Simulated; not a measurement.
A sound run on CrAgS2 (R3m), total moment held at 3.29 μB (DFT, LDA, PAW with the program's default frozen-core files, scalar-relativistic):

```yaml
crystal:
  lattice:
    - [1.7487, 1.0096124157, 6.827]
    - [-1.7487, 1.0096124157, 6.827]
    - [0.0, -2.0192248315, 6.827]
  atoms:
    - { symbol: Cr, position: [0.0, 0.0, 0.0], spin: 3.29 }
    - { symbol: Ag, position: [0.156, 0.156, 0.156] }
    - { symbol: S, position: [0.2713, 0.2713, 0.2713] }
    - { symbol: S, position: [0.7341, 0.7341, 0.7341] }
magnetization:
  spin_polarized: true
  initial_magnetization: 3.29
  spin_locking: { lock_magnetization: hard }
kpoints:
  mp_grid: { grid: [11, 11, 11] }
scf:
  occupations: { method: fermi_dirac, width: 0.08 }
  lower_state_search: "off"
hamiltonian:
  xc: lda
  pseudopotentials: { kind: paw }
output:
  forces: true
  stress: true
  eigenvalues: true
  write_density: true
  write_potential: true
  elf: true
  volumetric_format: npy
```

It converged in 12 iterations. Site moments (μB): Cr1 2.71, Ag2 0.03, S3 0.00, S4 0.05. Cell moment 3.29 μB. Pressure -6.47 GPa.

The input is then changed, output keys apart:

```diff
+  hubbard: { sites: [{ species: Ag, l: d, u_eff: 5.0 }], double_counting: amf }
+basis:
+  ecutwfc: "450 eV"
```

How does the run end?

The run converged. Free energy -12521.5577 eV against -12521.5534 eV (not comparable, since the functional, the files or the filling changed), cell moment 3.29 μB, pressure -6.49 GPa.
```
Warning: output.stress: scf.convergence.dr2_threshold = 1e-7 eV (the SCF's general default) is looser than the 4e-10 eV advised for a printed stress (1e-10 eV for each atom of the cell: 4). What an SCF threshold leaves in a stress goes as its square root, and in the free energy as the threshold itself, and one threshold admits the most on a small cell: of the crystals measured, under no hybrid fun …
basis.fft_grid_basis auto: the FFT boxes are laid along the combinations [[1, 0, -1], [0, 1, -1], [0, 0, 1]] of the cell's own vectors, 3.497, 3.497 and 7.119 Å long. The dense box has 25×25×50 points. Along the cell's own vectors, as sized, it would have 50×50×50, 4.00 times as many. Of the 6 symmetry operations that the crystal satisfies within crystal.symmetry.tolerance (time reversal apart; of …
Cr: projections on atomic orbitals take those of the free atom [Ne] 3s2 3p6 3d5 4s1, of charge +0.00 (hamiltonian.pseudopotentials.projection_atoms); the dataset's partial waves leave at most 7.0e-7 of an orbital's norm unspanned inside its sphere
Ag: projections on atomic orbitals take those of the free atom [Ar 3d10] 4s2 4p6 4d10 5s1, of charge +0.00 (hamiltonian.pseudopotentials.projection_atoms); the dataset's partial waves leave at most 1.2e-5 of an orbital's norm unspanned inside its sphere
S: projections on atomic orbitals take those of the free atom [Ne] 3s2 3p4, of charge +0.00 (hamiltonian.pseudopotentials.projection_atoms); the dataset's partial waves leave at most 1.6e-7 of an orbital's norm unspanned inside its sphere
Engine: dft
Pseudopotentials: kind: paw
Pseudopotential: Cr, paw, valence charge 14, recommended cutoff 420 eV (normal), Cr.paw
Pseudopotential: Ag, paw, valence charge 19, recommended cutoff 420 eV (normal), Ag.paw
[...]
        0.000000       0.000000      -7.666379
  P = ⅓ Tr σ = -6.4857 GPa (-64.857 kbar)
--- Band table (eV; the first three rows and the last of 292) ---
  k-point 0 ↑: bands = ["-81.2187", "-61.8472", "-44.8592", "-44.7406", "-44.7406", "-33.5593", "-33.5225", "-33.5225", "-4.1988", "-2.7696", "3.4984", "5.2229", "5.8349", "5.8349", "6.1616", "6.1616", "6.5750", "6.5750", "8.5214", "8.8654", "8.8654", "9.0052", "9.7278", "9.7278", "11.8566", "12.1684", "12.1684", "15.4664", "17.5621"]
  k-point 1 ↑: bands = ["-81.2187", "-61.8471", "-44.8591", "-44.7415", "-44.7409", "-33.5590", "-33.5248", "-33.5230", "-4.1113", "-2.7396", "3.6008", "5.2524", "5.7722", "5.8421", "6.0519", "6.1629", "6.4228", "6.6211", "8.5052", "8.6825", "8.7373", "9.0569", "9.5524", "9.8669", "11.7217", "12.0803", "12.3123", "15.9185", "17.6229"]
  k-point 2 ↑: bands = ["-81.2186", "-61.8467", "-44.8588", "-44.7438", "-44.7415", "-33.5580", "-33.5310", "-33.5246", "-3.8614", "-2.6588", "3.8774", "5.2617", "5.5284", "5.7989", "5.8230", "6.2207", "6.2663", "6.7214", "7.7084", "8.3921", "8.8466", "9.1844", "9.5603", "10.0116", "11.1261", "11.9141", "12.9522", "16.3146", "17.3668"]
  k-point 145 ↓: bands = ["-81.1949", "-58.9571", "-44.8265", "-44.7209", "-44.7203", "-30.7705", "-30.6935", "-30.6913", "-3.8094", "-2.8721", "4.3912", "5.6615", "5.8462", "5.9778", "6.1618", "6.1823", "6.4832", "7.7060", "7.7635", "8.9451", "9.2520", "11.3038", "11.4664", "11.9727", "12.9896", "13.5609", "14.1562", "15.7406", "16.7281"]
Occupation matrices written to <dir>
```

Of two timed runs behind this (inputs of 4 atoms), the shorter needed 52 s of wall time and the longer 53 s, on 2 threads of Arm Neoverse V1. Launch command: `dft run input.yaml --threads 2 --pin off --max-ram 6144MiB --backend cpu --events-out ev --progress --plain --runs-dir out`. The hosts were shared, so the times are rough. The program was a development build.
